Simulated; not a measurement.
**CuAu under changes of volume**

One of the cells (15.351 Å³/atom); the others are scaled copies at fixed shape and fractional positions:

```
CELL_PARAMETERS angstrom
1.44306 0.83315 4.25617
-1.44306 0.83315 4.25617
0.00000 -1.66630 4.25617
ATOMIC_POSITIONS crystal
Au 0.00000 0.00000 0.00000
Cu 0.50000 0.50000 0.50000
```

The cell comes from a database or a generator and needn't be the stable form of this composition.

```yaml
Program: an electronic-structure code
Functional: r2SCAN
Potentials_or_basis: all-electron LAPW, scalar-relativistic
Cutoff: 273 eV (chosen from the basis error)
Basis_error_allowed: 0.001 eV/atom
k_mesh: 11 × 11 × 11
Occupations: fermi-dirac, width 0.05 eV
Spin: no spin polarisation
```

```tsv
volume (Å³/atom)	energy over the lowest point (meV/atom)	pressure (GPa)
14.430	5.29	4.6
14.737	0.00	1.0
15.044	1.03	-2.0
15.351	?	?
15.658	18.93	-7.1
15.965	34.52	-9.1
16.272	53.79	-10.9
```

Q: What does the run at 15.351 Å³/atom give?

A: Energy over the lowest point 7.57 meV/atom; pressure -4.7 GPa.

Worked out: A Birch-Murnaghan fit of order 3 (a polynomial in V^(-2/3)) to the other rows has its minimum at 14.84 Å³/atom with B0 = V·E''(V) = 152 GPa and B' = 5.4 at fixed shape and positions, which overstates the stiffness. It gives 7.56 meV/atom at 15.351 Å³/atom, against the run's 7.57, and -dE/dV = -4.7 GPa, against -4.7.

Energies are extrapolated to zero smearing.

Run times: 7 timed runs behind this (r2SCAN single point; inputs of 2 atoms) took 53 to 56 s of wall time each (median 54 s), on one thread of Arm Neoverse V2. Launch command: `dft run input.yaml --threads 1 --pin off --max-ram 3072MiB --backend cpu --events-out ev --progress --plain --runs-dir out`. The hosts were shared, so the times are rough. The program was a development build.
